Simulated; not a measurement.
The system is MnSe.

```xyz
2
Lattice="0.0000 2.9100 2.9100 2.9100 0.0000 2.9100 2.9100 2.9100 0.0000" Properties=species:S:1:pos:R:3 pbc="T T T"
Se    4.3650    4.3650    4.3650
Mn    0.0000    0.0000    0.0000
```

Program: an electronic-structure code. Alike in all runs: cell as given; basis error allowed 0.001 eV/atom.

Q: Order these runs on this cell by their pressure, lowest first.
A. level PBEsol; potentials or basis all-electron LAPW, scalar-relativistic; spin collinear, ferromagnetic start; k mesh 8 × 8 × 8; cutoff (eV) 285; smearing gaussian 0.05 eV
B. level LDA; potentials or basis all-electron LAPW, scalar-relativistic; spin collinear, ferromagnetic start; k mesh 8 × 8 × 8; cutoff (eV) 286; smearing fermi-dirac 0.05 eV
C. level PBEsol+D3(BJ)+U; potentials or basis all-electron LAPW, relativistic spinors; spin non-collinear, ferromagnetic start, SOC; U Mn d U = 7.0 eV; k mesh 6 × 6 × 6; cutoff (eV) 285; smearing gaussian 0.1 eV

A: B (-3.2 GPa), A (-0.3 GPa), C (3.7 GPa).

Caveats: a cell with one magnetic atom can't hold antiferromagnetic order, which such compounds often take; the magnetic state may not be the lowest (some runs); U is the effective U less J, on atomic orbitals that reach past the spheres (some runs).

Not every run made on this cell is shown here.

Wall-clock times with 2 atoms in the input: PBEsol single point, 20 s on 2 threads of Intel Xeon at 2.7 GHz; LDA band structure, 26 s on 2 threads of Arm Neoverse V1; PBEsol+D3(BJ)+U single point with spin-orbit coupling, 2 min on 2 threads of Intel Xeon at 2.7 GHz. The times give a sense of scale, and aren't a controlled comparison. The hosts were shared with other jobs. The program was a development build.
